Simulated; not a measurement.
# KMnF3 (Pm-3m): notebook

One crystal, KMnF3, is run at these levels: r2SCAN+U; tasks: relaxation of cell and atoms.

Everything below comes from runs of the program. Logs are shortened: lines on timing, memory, paths and dates and some standing lists are left out, and cuts for length are marked.

### Step 1. The crystal as given

The structure is cubic, space group Pm-3m (No. 221). Conventional cell: a = 4.189 Å, b = 4.189 Å, c = 4.189 Å, α = 90.00°, β = 90.00°, γ = 90.00°. Mn (site symmetry m-3m) is surrounded by 6 F at 2.09 Å. K (site symmetry m-3m) is surrounded by 12 F at 2.96 Å. Around F (site symmetry 4/mmm) lie 2 Mn at 2.09 Å.

### Step 2. Relaxation of cell and atoms, r2SCAN+U, collinear spin, ferromagnetic start

File input.yaml:

```yaml
crystal:
  lattice:
    - [4.1893, 0.0, 0.0]
    - [0.0, 4.1893, 0.0]
    - [0.0, 0.0, 4.1893]
  atoms:
    - { symbol: Mn, position: [0.0, 0.0, 0.0], spin: 4.0 }
    - { symbol: K, position: [0.5, 0.5, 0.5] }
    - { symbol: F, position: [0.0, 0.0, 0.5] }
    - { symbol: F, position: [0.0, 0.5, 0.0] }
    - { symbol: F, position: [0.5, 0.0, 0.0] }
hamiltonian:
  xc: r2scan
  pseudopotentials: { kind: paw }
  hubbard: { sites: [{ species: Mn, l: d, u_eff: 1.0 }] }
magnetization:
  spin_polarized: true
kpoints:
  mp_grid: { grid: [6, 6, 6] }
scf:
  occupations: { method: fermi_dirac, width: 0.05 }
output:
  forces: true
  stress: true
  eigenvalues: true
relax:
  f_tol: 0.01
  max_steps: 40
  cell: { stress_tol: 0.05 }
```

Potentials or basis: built-in PAW.

On the command line:

```console
dft run input.yaml --threads 2 --pin off --max-ram 5632MiB --backend cpu --events-out ev --progress --plain --runs-dir out
```

Log:

```text
Warning: RAYON_NUM_THREADS=2 ignored (pool sized by the plan → 2); use --threads N
Mn: projections on atomic orbitals take those of the free atom [Ne] 3s2 3p6 3d5 4s2, of charge +0.00 (hamiltonian.pseudopotentials.projection_atoms); the dataset's partial waves leave at most 9.0e-7 of an orbital's norm unspanned inside its sphere
K: projections on atomic orbitals take those of the free atom [Ne] 3s2 3p6 4s1, of charge +0.00 (hamiltonian.pseudopotentials.projection_atoms); the dataset's partial waves leave at most 2.3e-7 of an orbital's norm unspanned inside its sphere
F: projections on atomic orbitals take those of the free atom [He] 2s2 2p5, of charge +0.00 (hamiltonian.pseudopotentials.projection_atoms); the dataset's partial waves leave at most 1.6e-8 of an orbital's norm unspanned inside its sphere
Engine: dft, x86_64-unknown-linux-gnu
Pseudopotentials: kind: paw
Pseudopotential: Mn, paw, valence charge 15, recommended cutoff 500 eV (meta_gga), Mn.paw
Pseudopotential: K, paw, valence charge 9, recommended cutoff 500 eV (meta_gga), K.paw
Pseudopotential: F, paw, valence charge 7, recommended cutoff 500 eV (meta_gga), F.paw
Functional definition: r2SCAN
  parameter k0 = 0.174
  parameter k1 = 0.065
  parameter a1 = 4.9479
  exchange = r2scan_x(k0 = k0, k1 = k1, a1 = a1)
  correlation = r2scan_c
Crystal: 5 atoms, lattice volume = 73.523 Å³
Basis set: ecut = 500 eV, 1863 PW (Γ), exchange–correlation on 128×128×128 points (64 copies of the dense FFT grid, shifted against one another)
Bands: 30, of which v1, the nominal top of the filled ones, is band 23 counted from 1 (22 counted from 0)
Symmetry: 48 space group operations
Space group: Pm-3m (ITA 221), of the structure as read, at distance tolerance 4.2e-5 Å
Magnetic group: BNS 221.92 (UNI 1594), of the structure as read, at distance tolerance 4.2e-5 Å
k-points: 20 of 216
Non-local potential: Mn, projectors of the file, l = 0: 3, l = 1: 2, l = 2: 3, l = 3: 1
Non-local potential: K, projectors of the file, l = 0: 3, l = 1: 2, l = 2: 2
Non-local potential: F, projectors of the file, l = 0: 2, l = 1: 2, l = 2: 1
PAW form: soft (Blöchl's): semilocal exchange-correlation on the pseudo side does not see the compensation charge
PAW frozen core: Mn, regenerated for the run's functional (the file was generated under x = pbe(κ = 0.804, μ = 0.2195149727645171), c = pbe(β = 0.06672455060314922))
PAW frozen core: K, regenerated for the run's functional (the file was generated under x = pbe(κ = 0.804, μ = 0.2195149727645171), c = pbe(β = 0.06672455060314922))
PAW frozen core: F, regenerated for the run's functional (the file was generated under x = pbe(κ = 0.804, μ = 0.2195149727645171), c = pbe(β = 0.06672455060314922))
PAW one-centre angular grid: Mn, 590 points (default); XC on 160 Gauss nodes
PAW one-centre angular grid: K, 302 points (default); XC on 160 Gauss nodes
PAW one-centre angular grid: F, 302 points (default); XC on 160 Gauss nodes
Initial density: superposition of atomic densities (chi_scale 0.1, normalization cell, long waves kept (reshape's long-wave potential 0.00 eV rms))
Starting moments: Σ|m| = 4 μB on 1 of 5 sites
Initial wavefunctions: pseudopotential atomic-orbital guess
Functional: x = r2scan, c = r2scan; τ floored in thin density (d = 2e-4 eV/Å³)
SCF iter   1: F=—  HF=-7896.057289 eV  |F-HF|=—  |Δ(HF+E_count)|=         —  Δρ=3.72e-1 (↑1.78e-1 ↓3.72e-1)  dr2=2.15e2  dr2_τ=9.74e-1  dr2_m=7.70e0  M=2.165 μB ∫|m|=2.165 μB  β_m=0.30  ethr=3.10e-3  ⟨swp⟩=6.6  Hψ=5260  notcnv=0
preconditioner: auto → Kerker (q_TF=auto, 2.514 Å⁻¹)  [metal: Δε(μ)=0.013 eV  Ē_g=13.790 eV  σ=0.050 eV  W_gap=0.06  n_scr=18 (ndim 8)  ℏωp=25.6 eV  f_vac=0.011  D(μ)=10.99/eV (n_scr^D=178)]
spin=Collinear: Kerker preconditioning applied to the charge; magnetization (m = ρ↑ − ρ↓) channel mixes plain (no charge-response kernel on spin).
SCF iter   2: F=—  HF=-7880.770409 eV  |F-HF|=—  |Δ(HF+E_count)|=    1.53e1  Δρ=1.09e-1 (↑6.42e-2 ↓1.09e-1)  dr2=4.04e0  dr2_τ=7.42e-1  dr2_m=3.67e0  M=5.000 μB ∫|m|=5.002 μB  β_m=1.00  ethr=3.10e-3  ⟨swp⟩=4.0  Hψ=3354  notcnv=0  defer=46  κ⁻¹=1.0e0(r=1)
preconditioner: auto → Resta (q_TF=auto, 2.514 Å⁻¹)  ε∞=4.3  [insulator: Δε(μ)=0.473 eV  Ē_g=12.807 eV  σ=0.050 eV  W_gap=0.96  n_scr=18 (ndim 8)  ℏωp=23.3 eV  f_vac=0.010  D(μ)=0.01/eV (n_scr^D=0)  ε∞_Penn≈4.3]
spin=Collinear: Resta preconditioning applied to the charge; magnetization (m = ρ↑ − ρ↓) channel mixes plain (no charge-response kernel on spin).
SCF iter   3: F=—  HF=-7879.577244 eV  |F-HF|=—  |Δ(HF+E_count)|=    1.19e0  Δρ=2.88e-2 (↑2.64e-2 ↓2.88e-2)  dr2=1.40e0  dr2_τ=3.62e-2  dr2_m=1.58e-2  M=5.000 μB ∫|m|=5.010 μB  β_m=1.00  ethr=3.10e-3  ⟨swp⟩=2.3  Hψ=2686  notcnv=0  defer=59  κ⁻¹=1.0e-3(r=2)
SCF iter   4: F=—  HF=-7880.981481 eV  |F-HF|=—  |Δ(HF+E_count)|=    1.40e0  Δρ=1.37e-2 (↑1.37e-2 ↓9.30e-3)  dr2=2.07e-1  dr2_τ=8.58e-3  dr2_m=4.03e-2  M=5.000 μB ∫|m|=5.012 μB  β_m=1.00  ethr=3.10e-3  ⟨swp⟩=3.0  Hψ=2702  notcnv=0  defer=88
Mixer restart at iter 4: flushing history
spin-set hold released at iteration 4 (site moments contracting): the magnetisation degrees of freedom join the quasi-Newton model from the next iteration; the mixer history was flushed
[... 135 lines left out ...]
SCF iter  14: F=-7881.870510 eV  HF=-7881.870510 eV  |F-HF|=1.93e-7  |Δ(HF+E_count)|=   1.43e-6  Δρ=6.74e-6 (↑6.74e-6 ↓4.94e-6)  dr2=5.71e-8  dr2_τ=1.90e-9  dr2_m=2.64e-9  M=5.000 μB ∫|m|=5.010 μB  β_m=1.20  ethr=2.22e-10  ⟨swp⟩=1.1  Hψ=3282  notcnv=0  κ⁻¹=1.1e-6(r=8)
SCF iter  15: F=-7881.870510 eV  HF=-7881.870510 eV  |F-HF|=3.27e-8  |Δ(HF+E_count)|=   1.70e-7  Δρ=3.45e-6 (↑3.45e-6 ↓3.08e-6)  dr2=2.25e-8  dr2_τ=6.16e-10  dr2_m=4.10e-10  M=5.000 μB ∫|m|=5.010 μB  β_m=1.20  ethr=1.27e-10  ⟨swp⟩=2.4  Hψ=2274  notcnv=0  κ⁻¹=3.5e-7(r=8)
SCF iter  16: F=-7881.870510 eV  HF=-7881.870510 eV  |F-HF|=4.91e-9  |Δ(HF+E_count)|=   3.47e-8  Δρ=1.59e-6 (↑1.47e-6 ↓1.59e-6)  dr2=5.79e-9  dr2_τ=9.66e-11  dr2_m=5.65e-11  M=5.000 μB ∫|m|=5.010 μB  ethr=5.01e-11  ⟨swp⟩=2.4  Hψ=2287  notcnv=0
SCF 1 converged in 16 iterations: F = -7881.870510 eV  dr2 = 5.79e-9
a single-point calculation of the run's input, under the relaxation's own `scf.mixing.negative_modes` where the relaxation goes by `scf.lower_state_search: light` itself or types `scf.max_iter`, was made at the relaxed geometry, from the atoms, in 16 SCF iterations in all. It converged +0.0 meV from the relaxation's final energy, with moments (4.24, 0.00, 0.06, 0.06, 0.06 Bohr magnetons, atom by atom), which does not count as lower, and the relaxation's result stands. No further magnetic order was relaxed to its end, and one can end lower (see `relax.adjacent_minimum`). Of the state that the single point found these notices stand: stability_check_not_made.
SCF converged after 6 iterations
Stability not checked: this state was not tested for a lower state beside it, because the mixer in use, unlike msr1, does not test its closes by its own steps (another_mixer; see scf.mixing.algorithm and scf.lower_state_search)
Magnetization: 5.0000 μB (25.0000 up, 20.0000 down)
Absolute magnetization: 5.0100 μB (∫|ρ↑−ρ↓|, with the PAW one-centre terms)
Spin contamination: 0.0037 ħ² per cell (⟨S²⟩ above its minimum at these occupations)
Per-site moments (μB) at R_I (Å): [(4.241978700812918, 0.864704685378591), (-0.0003890547252392716, 1.2228770935099635), (0.06433268974281643, 0.864704685378591), (0.0643326897428163, 0.864704685378591), (0.06433268974281557, 0.864704685378591)]
Free energy (F): -7881.870510 eV
Harris-Foulkes:  -7881.870510 eV  (|F-HF|=0.00e0)
Internal energy: -7881.870510 eV  (E = F + TS)
E sigma→0 (E₀):  -7881.870510 eV
Fermi energy:    7.762659 eV
--- Per-component energies (eV) ---
  E_band       = -570.309865
  E_kinetic    = 1177.785127
  E_local      = -4968.907905  (includes V_loc(G=0)·N_el)
  E_nonlocal   = 491.104288
  E_hartree    = 1971.060811
  E_xc         = -479.024274
  E_vxc        = -692.999377  (∫ρ·V_xc dr)
  E_hubbard    = 0.116446  (on-site DFT+U / exact-exchange correction)
  E_vhub       = -2.374219  (the Hubbard potential's part of the band-sum identity)
  E_paw        = -2718.314337  (= ΣΔE_a)
  E_vpaw       = -564.972272  (= ΣTr[D̂ρ^β])
  E_aug_tail   = 0.003166  (compensation charges beyond the density's cutoff)
  E_vtau       = 47.929340  (kinetic-family band-sum trace: ∫τ·v_τ [+ j·A + Jᵃ·Aᵃ] dr)
  E_ewald      = -3355.120429
  E_core_change = -0.573403  (= ΣΔE_core)
  E_smearing   = -0.000000  (= −TS)
  E_closure    = -0.000000  (closes the sum)
  Σ components = -7881.870510   (vs F -7881.870510, Δ=0.00e0)
--- Forces (eV/Å), atoms counted from 1 ---
  atom   1  Mn    -0.00000000    -0.00000000    -0.00000000
  atom   2  K      0.00000000     0.00000000     0.00000000
  atom   3  F      0.00000000    -0.00000000    -0.00000000
  atom   4  F     -0.00000000    -0.00000000    -0.00000000
  atom   5  F      0.00000000    -0.00000000     0.00000000
  max |Σ_I F_I| component: 4.90e-30 eV/Å
--- Stress (GPa, compression-positive) ---
       -0.000609       0.000000      -0.000000
        0.000000      -0.000609       0.000000
       -0.000000       0.000000      -0.000609
  P = ⅓ Tr σ = -0.0006 GPa (-0.006 kbar)
--- Band table (eV; the first three rows and the last of 40) ---
  k-point 0 ↑: bands = ["-77.8666", "-45.3824", "-45.3824", "-45.3824", "-24.7658", "-18.9023", "-18.5197", "-18.5197", "-7.4743", "-7.4743", "-7.4743", "-0.0554", "-0.0554", "-0.0554", "1.4713", "1.4713", "1.4713", "1.6522", "1.6522", "1.6522", "3.5623", "3.5623", "3.5623", "4.1882", "4.1882", "8.8940", "12.6942", "12.6942", "15.1314", "15.1314"]
  k-point 1 ↑: bands = ["-77.8666", "-45.3830", "-45.3824", "-45.3824", "-24.7628", "-18.8774", "-18.5271", "-18.5186", "-7.4780", "-7.4678", "-7.4678", "-0.2752", "-0.0293", "-0.0293", "1.3323", "1.3323", "1.3399", "1.4288", "1.5932", "1.5932", "3.5658", "3.7508", "3.7508", "4.1893", "4.5925", "9.3488", "12.8923", "12.8946", "15.0972", "15.0972"]
  k-point 2 ↑: bands = ["-77.8666", "-45.3843", "-45.3823", "-45.3823", "-24.7568", "-18.8257", "-18.5430", "-18.5163", "-7.4854", "-7.4548", "-7.4548", "-0.7165", "0.0398", "0.0398", "0.9520", "1.0287", "1.0287", "1.3458", "1.5425", "1.5425", "3.5728", "4.0705", "4.0705", "4.1913", "5.1559", "10.5309", "12.9372", "13.3127", "15.0305", "15.0305"]
  k-point 19 ↓: bands = ["-71.2584", "-38.8240", "-38.8240", "-38.8240", "-24.7392", "-18.3987", "-18.3987", "-18.3987", "-7.5799", "-7.5799", "-7.5799", "-1.0578", "0.4903", "0.4903", "0.5724", "0.5724", "0.5724", "2.1218", "2.1218", "2.1218", "11.1023", "11.1023", "11.1023", "12.6918", "12.6918", "13.1084", "13.1084", "13.1084", "15.9573", "16.3495"]
--- Relaxed structure (3 steps of the walk, 3 accepted, 1 SCFs on fresh bases) ---
  F+E_penalty+E_count = -7881.87051025 eV   max|allowed force component| = 6.423e-30 eV/Å   (the final SCF, on the basis selected at the relaxed cell)
  cell:  # Å, volume = 73.6922 Å³
    - [4.192507565471956, 1.7654357823549661e-34, 8.024708101613482e-36]
    - [1.7654357823549661e-34, 4.192507565471956, -1.2037062152420224e-35]
    - [8.024708101613482e-36, -1.2037062152420224e-35, 4.192507565471956]
  atoms:
    - { symbol: Mn, position: [4.190210532204181e-37, -1.5862939862483656e-37, -2.9930075211102556e-38] }
    - { symbol: K, position: [0.5, 0.5, 0.5] }
    - { symbol: F, position: [5.986015048318079e-38, 8.081120308384443e-38, 0.5] }
    - { symbol: F, position: [1.1972030091252676e-37, 0.5, 7.482518809744275e-39] }
    - { symbol: F, position: [0.5, -2.394406017731538e-38, 7.482518813228725e-39] }
```

It took 18 s on 2 threads of Intel Xeon 6975P-C (Granite Rapids), shared host; peak memory 0.65 GiB.

Results:

- Free energy: -7881.8705 eV
- Relaxed volume: 14.74 Å³/atom
- Relaxed cell: a = 4.193 Å, b = 4.193 Å, c = 4.193 Å, α = 90.00°, β = 90.00°, γ = 90.00°
- Space group after relaxing (to 0.05 Å): Pm-3m (No. 221)
- Energy gained by relaxing: 0.0 meV/atom
- Ionic steps: 5
- Pressure after relaxing: 0.0 GPa
- Band gap on the k mesh: 2.41 eV, indirect (least direct gap 4.22 eV)
- Net moment: 5.00 μB per cell
- Absolute moment: 5.01 μB per cell
- Site moments: Mn +4.24; K -0.00; F +0.06 μB

Final structure:
```
CELL_PARAMETERS angstrom
4.19251 0.00000 0.00000
0.00000 4.19251 0.00000
0.00000 0.00000 4.19251
ATOMIC_POSITIONS crystal
Mn 0.00000 0.00000 0.00000
K 0.50000 0.50000 0.50000
F 0.00000 0.00000 0.50000
F 0.00000 0.50000 0.00000
F 0.50000 0.00000 0.00000
```

Eigenvalues of the final occupation matrices:
| site | spin | trace | eigenvalues |
| --- | --- | --- | --- |
| site 1 | 1 | 4.98 | 0.99 0.99 1.00 1.00 1.00 |
| site 1 | 2 | 0.23 | 0.03 0.03 0.03 0.07 0.07 |

Caveat: the magnetic or orbital state may not be the lowest; the plane-wave basis is chosen anew once the cell has moved, so the energies of steps on either side of that aren't comparable; a cell with one magnetic atom can't hold antiferromagnetic order, which such compounds often take; the PAW data sets come from PBE, with cores solved anew for the run's functional, which leaves a small shift of forces and pressure. The state reached can hang on the start; a lower one may exist.

[end of part 1 of 2]
